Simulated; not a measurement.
The system is ScSi.

```
Sc Si
1.0
     1.99696   -4.95349    0.00000
     1.99696    4.95349    0.00000
     0.00000    0.00000    3.66745
Sc Si
2 2
Direct
  0.86079 0.13921 0.25000
  0.13921 0.86079 0.75000
  0.58056 0.41944 0.25000
  0.41944 0.58056 0.75000
```

The cell is a database's computed one.

```yaml
Program: an electronic-structure code
Task: single point
Functional: PBEsol
Potentials_or_basis: all-electron LAPW, scalar-relativistic
Cutoff: 198 eV (chosen from the basis error)
Basis_error_allowed: 0.001 eV/atom
k_mesh: 7 × 7 × 7
Occupations: fermi-dirac, width 0.05 eV
Spin: no spin polarisation
```

On this cell: pressure -2.8 GPa; largest force 0.074 eV/Å; band gap on the k mesh none (metal or under the smearing width).

The same run follows on a disturbed copy (atoms moved at random, drawn with an rms of 0.05 Å):

```
Sc Si
1.0
     1.99696   -4.95349    0.00000
     1.99696    4.95349    0.00000
     0.00000    0.00000    3.66745
Sc Si
2 2
Direct
  0.87407 0.15928 0.25354
  0.14582 0.86295 0.74379
  0.56769 0.41171 0.24186
  0.43305 0.58839 0.74360
```

Question: What changes?

Answer: The energy (extrapolated to zero smearing) moves by +11.3 meV/atom; pressure -2.6 GPa; largest force 0.585 eV/Å; band gap on the k mesh none (metal or under the smearing width).

Forces in eV/Å, atoms in the order of the input:
```
Sc  -0.358 -0.207 -0.244
Sc  -0.196  0.160  0.013
Si   0.449 -0.356  0.119
Si   0.105  0.403  0.112
```

Stress tensor (GPa, compression positive):
```
-3.77 -0.17  0.06
-0.17 -1.99 -0.39
 0.06 -0.39 -2.10
```

Of two timed runs behind this (PBEsol single point; inputs of 4 atoms), the shorter needed 5.1 s of wall time and the longer 23 s, on 2 threads of AMD EPYC 9R45 (Zen 5). Launch command: `dft run input.yaml --threads 2 --pin off --max-ram 8192MiB --backend cpu --events-out ev --progress --plain --runs-dir out`. The hosts were shared, and the program was a development build.
